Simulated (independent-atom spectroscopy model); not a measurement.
X-ray fluorescence of PbSeO₃

Material: PbSeO₃, density 6.966 g/cm³ (from a cell in the Crystallography Open Database). Calculated with the Sherman equation for a thick sample under monochromatic light: primary fluorescence only, ideal detector. Only a fixed set of main lines is modelled (Kα, Kβ; from Sc Lℓ, Lη, Lα, Lβ1-4,6,15, Lγ1-3; from Gd Mα and Mβ, which are rough), and Siegbahn partners within 80 eV are merged at their weighted mean. Lines under 1 keV or 0.3 % are left out.

Conditions: 12 keV photons, incidence 60°, take-off 40° from the surface.

| energy (keV) | assignment | relative intensity | depth (μm) |
| --- | --- | --- | --- |
| 1.379 | Se Lα1,2 | 4.3 | 0.40 |
| 1.419 | Se Lβ1 | 2.2 | 0.43 |
| 1.490 | Se Lβ3,4 | 0.52 | 0.30 |
| 2.347 | Pb Mα1,2 | 100.0 | 0.80 |
| 2.444 | Pb Mβ | 62.5 | 0.87 |

The depth is the 1/e sampling depth of each line in this geometry.

Q: How do the shares of the listed intensity compare with the atomic fractions?

A: Pb: 95.9 % of the intensity, 20.0 % of the atoms; Se: 4.1 % of the intensity, 20.0 % of the atoms. Excitation, fluorescence yield and absorption in the matrix differ from line to line. No peak is listed for O (not excited, outside the range or under the cut).
